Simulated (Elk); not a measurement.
# Ga: equation of state with PBEsol

Ga:

```
Ga
1.0
    -1.38440    1.38440    2.31122
     1.38440   -1.38440    2.31122
     1.38440    1.38440   -2.31122
Ga
1
Cartesian
  0.0000 0.0000 0.0000
```

This isn't the form of Ga at room conditions, which is orthorhombic.

```yaml
Program: Elk 11.2.3 (patched build)
Task: equation of state
Functional: PBEsol
Potentials_or_basis: APW+lo converged
rgkmax: 10
k_mesh: 13 × 13 × 13
Occupations: fermi-dirac, width 0.05 eV
Spin: no spin polarisation
Muffin-tin_radii: Ga 2.4 bohr
gmaxvr: 20
lmaxapw: 10
lmaxo: 10
nrmtscf: 1.5
nxlo: 2
lorbcnd: yes
nempty: 8
epspot: 1e-06
epsengy: 1e-05
maxscl: 120
tforce: yes
```

- Equilibrium volume: 17.64 Å³/atom
- Bulk modulus at fixed shape and positions: 62 GPa
- Pressure derivative of the bulk modulus: 5.4

Energy against volume, from the lowest point:
| volume (Å³/atom) | energy (meV/atom) |
| --- | --- |
| 16.655 | 11.94 |
| 17.010 | 4.63 |
| 17.364 | 0.79 |
| 17.718 | 0.00 |
| 18.073 | 1.93 |
| 18.427 | 6.23 |
| 18.781 | 12.57 |

All runs of the series together: 6.6 min on 2 threads of Arm Neoverse V1 (shared host).

Caveat: the cell was scaled at fixed shape and fractional positions, which overstates the stiffness of a crystal with free parameters, most of all of layers and chains.
